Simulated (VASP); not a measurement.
# Zn15O16 (a cell with a defect) in VASP: notebook

One crystal, Zn15O16 (a cell with a defect), is run at these levels: PBEsol; tasks: single point, relaxation of the atoms.

All numbers are computed with VASP 6.6.1; they aren't measurements. Logs are shortened: lines on timing, memory, paths and dates and some standing lists are left out, and cuts for length are marked.

### Step 1. Starting point

The cell holds a defect, 31 atoms: a = 6.499 Å, b = 6.499 Å, c = 10.408 Å, α = 90.00°, β = 90.00°, γ = 120.00°.

### Step 2. Single point, PBEsol, collinear spin, ferromagnetic start

Contents of INCAR:

```
  ALGO = Normal
  EDIFF = 1E-5
  ENCUT = 450
  GGA = PS
  ISIF = 2
  ISMEAR = 0
  ISPIN = 2
  KPAR = 4
  LASPH = True
  LCHARG = False
  LORBIT = 11
  LREAL = Auto
  LWAVE = False
  MAGMOM = 0 0 0 0 0 0 0 0 0 0 0 0 0 0 0 0.5 0 0 0 0 0 0 0 0 0.5 0 0.5 0 0.5 0 0
  NELM = 120
  NUPDOWN = 2
  PREC = Accurate
  SIGMA = 0.03
```

Contents of KPOINTS:

```
k-points
0
Gamma
  3 3 2
```

Contents of POSCAR:

```
Zn15O16
1.0
    6.4988000000      0.0000000000      0.0000000000
   -3.2494000000      5.6281258941      0.0000000000
    0.0000000000      0.0000000000     10.4076000000
Zn O
15 16
Direct
    0.1666666667      0.3333333333      0.5000000000
    0.1666666667      0.8333333333      0.0000000000
    0.1666666667      0.8333333333      0.5000000000
    0.6666666667      0.3333333333      0.0000000000
    0.6666666667      0.3333333333      0.5000000000
    0.6666666667      0.8333333333      0.0000000000
    0.6666666667      0.8333333333      0.5000000000
    0.3333333333      0.1666666667      0.2500000000
    0.3333333333      0.1666666667      0.7500000000
    0.3333333333      0.6666666667      0.2500000000
    0.3333333333      0.6666666667      0.7500000000
    0.8333333333      0.1666666667      0.2500000000
    0.8333333333      0.1666666667      0.7500000000
    0.8333333333      0.6666666667      0.2500000000
    0.8333333333      0.6666666667      0.7500000000
    0.1666666667      0.3333333333      0.1910500000
    0.1666666667      0.3333333333      0.6910500000
    0.1666666667      0.8333333333      0.1910500000
    0.1666666667      0.8333333333      0.6910500000
    0.6666666667      0.3333333333      0.1910500000
    0.6666666667      0.3333333333      0.6910500000
    0.6666666667      0.8333333333      0.1910500000
    0.6666666667      0.8333333333      0.6910500000
    0.3333333333      0.1666666667      0.4410500000
    0.3333333333      0.1666666667      0.9410500000
    0.3333333333      0.6666666667      0.4410500000
    0.3333333333      0.6666666667      0.9410500000
    0.8333333333      0.1666666667      0.4410500000
    0.8333333333      0.1666666667      0.9410500000
    0.8333333333      0.6666666667      0.4410500000
    0.8333333333      0.6666666667      0.9410500000
```

Potentials or basis: VASP PAW PBE potentials, release 64 (Zn, O).

Command:

```bash
$ cat potpaw_PBE.64/Zn/POTCAR potpaw_PBE.64/O/POTCAR > POTCAR
$ mpirun -np 4 vasp_std > vasp.out
```

OUTCAR:

```text
EDIFF = 1E-5
   ENCUT = 450
   GGA = PS
   ISIF = 2
   ISMEAR = 0
   ISPIN = 2
   LASPH = True
   LORBIT = 11
   LREAL = Auto
   NELM = 120
   NUPDOWN = 2
   PREC = Accurate

 ion  position               nearest neighbor table
   1  0.167  0.333  0.500-  24 1.97  26 1.97  28 1.97  17 1.99
   2  0.167  0.833  0.000-  27 1.97  25 1.97  31 1.97  18 1.99
   3  0.167  0.833  0.500-  26 1.97  24 1.97  30 1.97  19 1.99
   4  0.667  0.333  0.000-  29 1.97  31 1.97  25 1.97  20 1.99
   5  0.667  0.333  0.500-  28 1.97  30 1.97  24 1.97  21 1.99
   6  0.667  0.833  0.000-  31 1.97  29 1.97  27 1.97  22 1.99
   7  0.667  0.833  0.500-  30 1.97  28 1.97  26 1.97  23 1.99
   8  0.333  0.167  0.250-  16 1.97  18 1.97  20 1.97  24 1.99
   9  0.333  0.167  0.750-  17 1.97  19 1.97  21 1.97  25 1.99
  10  0.333  0.667  0.250-  18 1.97  16 1.97  22 1.97  26 1.99
  11  0.333  0.667  0.750-  19 1.97  17 1.97  23 1.97  27 1.99
  12  0.833  0.167  0.250-  20 1.97  22 1.97  16 1.97  28 1.99
  13  0.833  0.167  0.750-  21 1.97  23 1.97  17 1.97  29 1.99
  14  0.833  0.667  0.250-  22 1.97  20 1.97  18 1.97  30 1.99
  15  0.833  0.667  0.750-  23 1.97  21 1.97  19 1.97  31 1.99
  16  0.167  0.333  0.191-   8 1.97  10 1.97  12 1.97
  17  0.167  0.333  0.691-   9 1.97  11 1.97  13 1.97   1 1.99
  18  0.167  0.833  0.191-  10 1.97   8 1.97  14 1.97   2 1.99
  19  0.167  0.833  0.691-  11 1.97   9 1.97  15 1.97   3 1.99
  20  0.667  0.333  0.191-  12 1.97  14 1.97   8 1.97   4 1.99
  21  0.667  0.333  0.691-  13 1.97  15 1.97   9 1.97   5 1.99
  22  0.667  0.833  0.191-  14 1.97  12 1.97  10 1.97   6 1.99
  23  0.667  0.833  0.691-  15 1.97  13 1.97  11 1.97   7 1.99
  24  0.333  0.167  0.441-   1 1.97   3 1.97   5 1.97   8 1.99
  25  0.333  0.167  0.941-   2 1.97   4 1.97   9 1.99
  26  0.333  0.667  0.441-   3 1.97   1 1.97   7 1.97  10 1.99
  27  0.333  0.667  0.941-   2 1.97   6 1.97  11 1.99
  28  0.833  0.167  0.441-   5 1.97   7 1.97   1 1.97  12 1.99
  29  0.833  0.167  0.941-   4 1.97   6 1.97  13 1.99
  30  0.833  0.667  0.441-   7 1.97   5 1.97   3 1.97  14 1.99
  31  0.833  0.667  0.941-   6 1.97   4 1.97   2 1.97  15 1.99

  LATTYP: Found a hexagonal cell.
 ALAT       =     6.4988000000
 C/A-ratio  =     1.6014648858

  Lattice vectors:

 A1 = (   6.4988000000,   0.0000000000,   0.0000000000)
 A2 = (  -3.2494000000,   5.6281258941,   0.0000000000)
 A3 = (   0.0000000000,   0.0000000000,  10.4076000000)

Analysis of symmetry for initial positions (statically):
=====================================================================
 Subroutine PRICEL returns:
 Original cell was already a primitive cell.

 Routine SETGRP: Setting up the symmetry group for a
 hexagonal supercell.

 Subroutine GETGRP returns: Found  6 space group operations
 (whereof  2 operations were pure point group operations)
 out of a pool of 24 trial point group operations.

The static configuration has the point symmetry C_1h.
 The point group associated with its full space group is C_3v.

[... 219 lines left out ...]
 val. band max:        0.5904407390   @ k =   0.0000   0.0000   0.0000
 cond. band min:       0.5756530995   @ k =   0.0000   0.0000   0.5000
 fundamental gap:     -0.0147876395
 Fermi energy:         0.7460466035

 spin component 1

 k-point     1 :       0.0000    0.0000    0.0000
  band No.  band energies     occupation
      1     -17.4368      1.00000
      2     -17.0672      1.00000
      3     -16.9496      1.00000
      4     -16.8167      1.00000
      5     -16.8167      1.00000
      6     -16.7568      1.00000
[... 907 lines left out ...]
    149       7.2830      0.00000
    150       7.3023      0.00000
 Fermi energy:         0.5546146070

 spin component 2

 k-point     1 :       0.0000    0.0000    0.0000
  band No.  band energies     occupation
      1     -17.3869      1.00000
      2     -17.0164      1.00000
      3     -16.8727      1.00000
      4     -16.7662      1.00000
      5     -16.7662      1.00000
      6     -16.7231      1.00000
[... 907 lines left out ...]
    149       7.3309      0.00000
    150       7.3404      0.00000
 [bands above 150 left out]

------------------------ aborting loop because EDIFF is reached ----------------------------------------

  FORCE on cell =-STRESS in cart. coord.  units (eV):
  Direction    XX          YY          ZZ          XY          YZ          ZX
  --------------------------------------------------------------------------------------
  -------------------------------------------------------------------------------------
  Total       -8.8800118     -8.8800118     -7.4163228      0.0000000      0.0000000      0.0000000
  in kB      -37.3746005    -37.3746005    -31.2141591      0.0000000      0.0000000      0.0000000
  external PRESSURE =     -35.3211201 kB  Pullay stress =       0.0000000 kB

 VOLUME and BASIS-vectors are now :
 -----------------------------------------------------------------------------
  energy-cutoff  :      450.00
  volume of cell :      380.67
      direct lattice vectors                 reciprocal lattice vectors
     6.498800000  0.000000000  0.000000000     0.153874561  0.088839519  0.000000000
    -3.249400000  5.628125894  0.000000000     0.000000000  0.177679039  0.000000000
     0.000000000  0.000000000 10.407600000     0.000000000  0.000000000  0.096083631

 POSITION                                       TOTAL-FORCE (eV/Angst)
 -----------------------------------------------------------------------------------
      0.00000      1.87604      5.20380        -0.000000      0.000000      0.103897
     -1.62470      4.69010      0.00000         0.248525      0.143486     -0.204174
     -1.62470      4.69010      5.20380        -0.020028     -0.011563      0.070470
      3.24940      1.87604      0.00000        -0.000000     -0.286972     -0.204174
      3.24940      1.87604      5.20380        -0.000000      0.023126      0.070470
      1.62470      4.69010      0.00000        -0.248525      0.143486     -0.204174
[... 23 lines left out ...]
      3.24940      3.75208      4.59027         0.000000     -0.000000      0.006533
      3.24940      3.75208      9.79407        -0.000000      0.000000      0.005670
 -----------------------------------------------------------------------------------
    total drift:                                0.000001      0.000003     -0.007752

  FREE ENERGIE OF THE ION-ELECTRON SYSTEM (eV)
  ---------------------------------------------------
  free  energy   TOTEN  =      -147.8939007030 eV

  energy  without entropy=     -147.8904311492  energy(sigma->0) =     -147.89216593

 total charge

# of ion       s       p       d       tot
------------------------------------------
    1        0.463   0.495   9.900  10.858
    2        0.467   0.493   9.869  10.830
    3        0.463   0.495   9.899  10.858
    4        0.467   0.493   9.869  10.830
    5        0.463   0.495   9.899  10.858
    6        0.467   0.493   9.869  10.830
[... 23 lines left out ...]
   30        1.555   3.439   0.000   4.994
   31        1.555   3.437   0.000   4.991
--------------------------------------------------
tot         31.925  61.942 148.321 242.189

 magnetization (x)

# of ion       s       p       d       tot
------------------------------------------
    1       -0.001  -0.001   0.005   0.003
    2       -0.008  -0.002   0.048   0.038
    3       -0.001  -0.000   0.007   0.005
    4       -0.008  -0.002   0.048   0.038
    5       -0.001  -0.000   0.007   0.005
    6       -0.008  -0.002   0.048   0.038
[... 23 lines left out ...]
   30       -0.000   0.010   0.000   0.010
   31        0.000   0.035   0.000   0.035
--------------------------------------------------
tot         -0.033   1.485   0.324   1.776
```

OSZICAR:

```text
N       E                     dE             d eps       ncg     rms          rms(c)
DAV:   1     0.351417338871E+04    0.35142E+04   -0.11133E+05  3984   0.217E+03
DAV:   2     0.644886137678E+03   -0.28693E+04   -0.27140E+04  3984   0.597E+02
DAV:   3    -0.837955472086E+02   -0.72868E+03   -0.69701E+03  4154   0.250E+02
DAV:   4    -0.167544286306E+03   -0.83749E+02   -0.81853E+02  4512   0.903E+01
DAV:   5    -0.169554277890E+03   -0.20100E+01   -0.19981E+01  4408   0.148E+01    0.387E+01
DAV:   6    -0.146641350573E+03    0.22913E+02   -0.75139E+01  6760   0.869E+01    0.273E+01
DAV:   7    -0.148283537087E+03   -0.16422E+01   -0.30849E+01  5000   0.274E+01    0.167E+01
DAV:   8    -0.148043942283E+03    0.23959E+00   -0.66864E+00  5888   0.212E+01    0.109E+01
DAV:   9    -0.147943367212E+03    0.10058E+00   -0.20615E+00  6210   0.140E+01    0.380E+00
DAV:  10    -0.147906039379E+03    0.37328E-01   -0.71420E-01  5152   0.490E+00    0.166E+00
DAV:  11    -0.147898349497E+03    0.76899E-02   -0.21811E-01  4824   0.188E+00    0.911E-01
DAV:  12    -0.147894953088E+03    0.33964E-02   -0.26827E-02  4640   0.643E-01    0.533E-01
DAV:  13    -0.147893309375E+03    0.16437E-02   -0.10053E-02  6192   0.808E-01    0.249E-01
DAV:  14    -0.147893792571E+03   -0.48320E-03   -0.53641E-03  4776   0.319E-01    0.121E-01
DAV:  15    -0.147893871079E+03   -0.78508E-04   -0.12806E-03  4656   0.300E-01    0.724E-02
DAV:  16    -0.147893895781E+03   -0.24702E-04   -0.20825E-04  4744   0.112E-01    0.479E-02
DAV:  17    -0.147893909529E+03   -0.13748E-04   -0.65069E-05  4544   0.721E-02    0.442E-02
DAV:  18    -0.147893900703E+03    0.88262E-05   -0.39666E-05  3736   0.525E-02
   1 F= -.14789390E+03 E0= -.14789217E+03  d E =-.346955E-02  mag=     2.0000
```

It took 5 min on 4 MPI ranks of Intel Xeon 6975P-C (Granite Rapids), shared host; peak memory 0.76 GiB.

Results:

```
Free energy                                           : -147.8939 eV
Largest force                                         : 0.975 eV/Å
Net moment                                            : 2.00 μB per cell
Site moments                                          : Zn +0.00, +0.04, +0.01, +0.02; O +0.25, +0.04, +0.02, +0.03, +0.32, +0.01 μB
Valence electrons inside the program's atomic spheres : Zn 10.86, 10.83, 10.85; O 4.91, 4.99, 4.89
```

Forces in eV/Å, atoms in the order of the input:
```
Zn   0.000  0.000  0.104
Zn   0.249  0.143 -0.204
Zn  -0.020 -0.012  0.070
Zn   0.000 -0.287 -0.204
Zn   0.000  0.023  0.070
Zn  -0.249  0.143 -0.204
Zn   0.020 -0.012  0.070
Zn  -0.450  0.260 -0.465
Zn  -0.227  0.131  0.675
Zn   0.000 -0.519 -0.465
Zn   0.000 -0.262  0.675
Zn   0.450  0.260 -0.465
Zn   0.227  0.131  0.675
Zn   0.000  0.000 -0.117
Zn   0.000  0.000  0.191
O    0.000  0.000  0.943
O    0.000  0.000 -0.385
O   -0.001  0.000  0.123
O   -0.017 -0.010 -0.208
O    0.000  0.001  0.123
O    0.000  0.020 -0.208
O    0.001  0.000  0.123
O    0.017 -0.010 -0.208
O    0.044 -0.026 -0.001
O    0.818 -0.472 -0.240
O    0.000  0.051 -0.001
O    0.000  0.945 -0.240
O   -0.044 -0.026 -0.001
O   -0.818 -0.472 -0.240
O    0.000  0.000  0.007
O    0.000  0.000  0.006
```

Caveat: the k mesh is coarse (spacing up to 0.37 Å⁻¹), so the values aren't converged; the cutoff is under 1.25 times the usual one of these potentials, so pressure, stress and relaxed cells hold a basis-set (Pulay) error; the PAW data sets were made with another functional, which shifts forces and pressure a little; the total moment is fixed, so each spin has its own Fermi level.

(Part 1 of 2 ends here.)
